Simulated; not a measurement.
Density of states of ScIn$_{3}$ (Pm-3m, a = 4.493 Å, b = 4.493 Å, c = 4.493 Å, α = 90.00°, β = 90.00°, γ = 90.00°), in states per eV and primitive cell, averaged over bins of 0.5 eV. Theory: DFT r2SCAN, scalar-relativistic, plane waves, PAW.

Cutoff 500 eV; k points 10×10×10 on the computed 4-atom cell (Γ-centred); Gaussian smearing, width 0.10 eV; no spin polarisation.

The cell is relaxed at this level. The states (both spins) are summed by tetrahedra on a 15×15×15 mesh at the self-consistent density. Energies are bin centres; the table starts no lower than −8 eV and ends at 6 eV, or lower where the solved bands end.

It is a metal at this level.

```tsv
E − E_F (eV)	total	In 5p	Sc 3d	In 5s	Sc 4s
-7.80	0.64	0.30	0.02	0.29	0.01
-7.30	0.78	0.38	0.04	0.31	0.03
-6.80	0.84	0.41	0.03	0.34	0.04
-6.30	1.20	0.56	0.04	0.53	0.03
-5.80	1.27	0.55	0.07	0.59	0.02
-5.30	1.23	0.49	0.11	0.58	0.01
-4.80	1.12	0.46	0.12	0.51	0.01
-4.30	0.87	0.39	0.10	0.35	0.01
-3.80	1.02	0.59	0.11	0.28	0.03
-3.30	1.41	0.91	0.16	0.26	0.04
-2.80	1.56	1.05	0.21	0.23	0.03
-2.30	1.85	1.29	0.30	0.19	0.03
-1.80	2.14	1.40	0.52	0.16	0.02
-1.30	2.14	1.14	0.76	0.19	0.01
-0.80	1.50	0.70	0.63	0.13	0.01
-0.30	1.65	0.65	0.70	0.24	0.02
0.20	1.53	0.57	0.57	0.32	0.03
0.70	2.52	0.87	1.10	0.42	0.04
1.20	2.75	0.71	1.61	0.28	0.06
```

The columns after the total are the main Löwdin projections on the occupied valence shells of the potentials; 1 other is left out. The rest of the total lies in those, in shells that are empty in the free atom, which aren't projected, and between the atoms.

Of two timed runs behind this, the shorter took 65 s of wall time and the longer 77 s, on one thread of Arm Neoverse V2 (where recorded). For example: r2SCAN single point, 65 s. Some hosts were shared, so the times are rough. The program was a development build.
